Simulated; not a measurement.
BiO: the effect of functional

The system is BiO.

```
Bi O
1.0
     2.01314    1.16229    3.14301
    -2.01314    1.16229    3.14301
     0.00000   -2.32458    3.14301
Bi O
1 1
Direct
  0.00727 0.00727 0.00727
  0.26773 0.26773 0.26773
```

The cell comes from a database or a generator and needn't be the stable form of this composition.

The cell isn't the ideal one: volume scaled by 1.02.

Alike in all runs:

```yaml
Program: an electronic-structure code
Task: single point
Potentials_or_basis: built-in PAW
k_mesh: 8 × 8 × 8
Occupations: fermi-dirac, width 0.05 eV
Spin: no spin polarisation
```

| functional | cutoff | pressure (GPa) | largest force (eV/Å) |
| --- | --- | --- | --- |
| LDA | 420 eV (not typed: the program's choice for these potentials) | -6.4 | 0.05 |
| PBEsol | 420 eV (not typed: the program's choice for these potentials) | -4.3 | 0.04 |
| r2SCAN | 500 eV (not typed: the program's choice for these potentials) | ? | ? |

Question: What does the run with functional r2SCAN give?

Answer: Pressure -3.4 GPa; largest force 0.01 eV/Å.

Caveats: an odd number of electrons without spin polarisation forces a metal; a magnetic or distorted state may lie lower; the PAW data sets come from PBE, with cores solved anew for the run's functional, which leaves a small shift of forces and pressure.

Wall-clock times with 2 atoms in the input: LDA single point, 3.4 s; PBEsol single point, 3.7 s; r2SCAN single point, 8.2 s. They ran on 2 threads of Intel Xeon at 2.5 GHz (Skylake/Cascade Lake). Each time covers all that its run computed. The hosts were shared with other jobs. The program was a development build.
